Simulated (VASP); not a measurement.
**TiB: single point with r2SCAN**

The system is TiB.

```
Ti B
1.0
     0.00000    2.10100    2.10100
     2.10100    0.00000    2.10100
     2.10100    2.10100    0.00000
Ti B
1 1
Direct
  0.25000 0.25000 0.25000
  0.00000 0.00000 0.00000
```

| Property | Result |
| --- | --- |
| Program | VASP 6.6.1 |
| Task | single point |
| Functional | r2SCAN |
| Potentials or basis | VASP PAW PBE potentials, release 64 (Ti_sv, B) |
| Cutoff | 520 eV |
| k mesh | 12 × 12 × 12 |
| Occupations | fermi-dirac, width 0.05 eV |
| Spin | no spin polarisation |
| Dipole correction | no |
| Further INCAR settings | ALGO = Normal; EDIFF = 1e-06; NBANDS = 14 |

The pressure is 122.1 GPa. The band gap on the k mesh is none (metal or under the smearing width).

Levels at points of the mesh, in eV from the Fermi level:
```csv
k point,band 5,band 6,band 7,band 8,band 9,band 10,band 11,band 12
"(0.00, 0.00, 0.00)",-9.53,-2.08,-2.08,-2.08,3.63,3.63,12.94,13.42
"(0.50, 0.00, 0.00)",-6.08,-2.64,-1.29,-1.29,4.53,4.53,6.28,10.62
"(0.50, 0.50, 0.00)",-4.88,-4.76,1.18,1.94,1.94,5.20,6.44,6.44
```

It took 39 s on 1 thread of Intel(R) Xeon(R) Platinum 8559C (Emerald Rapids), with other jobs on the host, peak memory 0.15 GiB.

Caveat: the pressure on the cell as given is tens of GPa; the PAW data sets were made with another functional, which shifts forces and pressure a little.
